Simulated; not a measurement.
**Pb3GeO5 (Cmm2): the band gap by level of theory**

All numbers come from a plane-wave code. Calculated for a static, non-magnetic cell.

Structure: Pb3GeO5 (Cmm2) from a database structure, at its r2SCAN+rVV10 minimum. The symmetry is Cmm2 (No. 35, orthorhombic); conventional cell a = 7.430 Å, b = 7.553 Å, c = 5.439 Å, 16.96 Å³ an atom. Ge is surrounded by 4 O at 1.75–1.76 Å; Pb is surrounded by 5 O at 2.28–2.59 Å; Pb is surrounded by 6 O at 2.55–2.67 Å; O is surrounded by 1 Ge at 1.76 Å and 3 Pb at 2.53–2.56 Å; O is surrounded by 1 Ge at 1.75 Å and 3 Pb at 2.55–2.59 Å; O is surrounded by 5 Pb at 2.28–2.67 Å.

```yaml
crystal:
  lattice:
    - [3.71477, -3.77667, 0.00000]
    - [3.71477, 3.77667, 0.00000]
    - [0.00000, 0.00000, 5.43905]
  atoms:
    - { symbol: Ge, position: [0.00000, 0.00000, 0.48281] }
    - { symbol: Pb, position: [0.50000, 0.50000, 0.45303] }
    - { symbol: Pb, position: [0.50000, 0.00000, 0.97795] }
    - { symbol: Pb, position: [0.00000, 0.50000, 0.97795] }
    - { symbol: O, position: [0.81314, 0.18686, 0.28990] }
    - { symbol: O, position: [0.80895, 0.80895, 0.67238] }
    - { symbol: O, position: [0.19105, 0.19105, 0.67238] }
    - { symbol: O, position: [0.18686, 0.81314, 0.28990] }
    - { symbol: O, position: [0.50000, 0.50000, 0.03363] }
```

On this one geometry the levels give:
```csv
level,k mesh,gap (eV),kind,edges,least direct gap (eV),rough cost
PBE,6×6×6,1.71,indirect,Y → T,1.80,2.9 core-minutes
PBE+SOC,6×6×6,1.52,indirect,R → T,1.62,11 core-minutes
r2SCAN,6×6×6,2.07,indirect,R → Y,2.07,3 core-minutes
HSE06,4×4×4,2.61,indirect,R → T,2.71,30 core-minutes
PBE0,4×4×4,3.27,indirect,R → T,3.40,30 core-minutes
```
PBE: smearing of 0.02 eV; the others have fixed occupations.
Wave cutoffs: 420 eV, 500 eV (r2SCAN).
Costs come from shared machines and give only the order; PBE's includes the band path. The runs had 4 threads of Intel(R) Xeon(R) Processor @ 2.50GHz (Skylake/Cascade Lake) (shared host).

HSE06 gives an indirect gap of 2.61 eV, from R to T; the least direct gap is 2.71 eV at Y. Spin-orbit coupling changes the PBE gap by -0.184 eV, to 1.52 eV.

r2SCAN covers 40 % of the step from PBE to HSE06, while HSE06 needs about 11 times r2SCAN's rough cost (on a coarser mesh). Spin-orbit coupling moves the least or the direct gap by up to 0.18 eV, so it has to be included where a tenth of an eV counts. Direct and least gap lie within 0.04 eV at some levels, so the kind of gap isn't settled.

Only the levels marked +SOC include spin-orbit coupling.
